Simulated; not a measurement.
Moment against volume in TiFe (Pm-3m)

```
CELL_PARAMETERS angstrom
2.97600 0.00000 0.00000
0.00000 2.97600 0.00000
0.00000 0.00000 2.97600
ATOMIC_POSITIONS crystal
Ti 0.50000 0.50000 0.50000
Fe 0.00000 0.00000 0.00000
```

The reference geometry is a structure as deposited in COD; nothing is relaxed.

Common settings: PBE, 13×13×13 k mesh, Fermi–Dirac smearing of 0.05 eV. PAW means the program on its default frozen-core files; LAPW is all-electron LAPW. Site moments are integrated in spheres about the atoms, whose radii differ between the methods. Start moments of the first PAW run (μB): Fe2 3.

The cell shown is scaled evenly to other volumes, and every spin-polarised run starts from the same moments.

```tsv
V/V₀	Å³/atom	M PAW (μB/cell)	M LAPW (μB/cell)	largest site moment, PAW (μB)	P PAW (GPa)	P LAPW (GPa)	F − F(unpolarised), PAW (meV/atom)
0.72	9.49	0.00	0.00	0.00	109.3	109.2	0
0.8	10.54	0.00	0.00	0.00	58.0	57.9	0
0.85	11.20	0.00	0.00	0.00	35.9	35.8	0
0.9	11.86	0.00	–	0.00	?	–	0
0.95	12.52	0.00	0.00	0.00	6.0	5.9	0
1	13.18	0.00	0.00	0.00	-4.0	-4.1	0
1.05	13.84	0.00	0.00	0.00	-11.8	-11.8	0
1.1	14.50	0.00	–	0.00	-17.7	–	0
1.18	15.55	?	–	1.68	?	–	-6
```

Problem. Fill in "M PAW (μB/cell)" for the row "1.18".

Solution. 0.58.

Problem. Give the missing entry: row "0.9", column "P PAW (GPa)".

Solution. 19.0.

Problem. Fill in "P PAW (GPa)" for the row "1.18".

Solution. -18.0.

The moments are gone at V/V₀ = 1.1 (-18 GPa) and below, and present from 1.18 (-18 GPa) upwards, where the largest is 1.68 μB at first.

 The runs typed with the search for lower states off end where their start leads. These are results for the start and cell typed. The real compound can order otherwise, in a larger cell, or not at all, since semilocal functionals at zero temperature often overstate magnetism.

Cost: 24 timed runs behind this (inputs of 2 atoms) took 1.2 to 53 s of wall time each (median 5.5 s), on one thread of Intel Xeon Platinum 8488C (Sapphire Rapids). Launch command: `dft run input.yaml --threads 1 --pin off --max-ram 3072MiB --backend cpu --events-out ev --progress --plain --runs-dir out`. The hosts were shared with other jobs. The program was a development build.
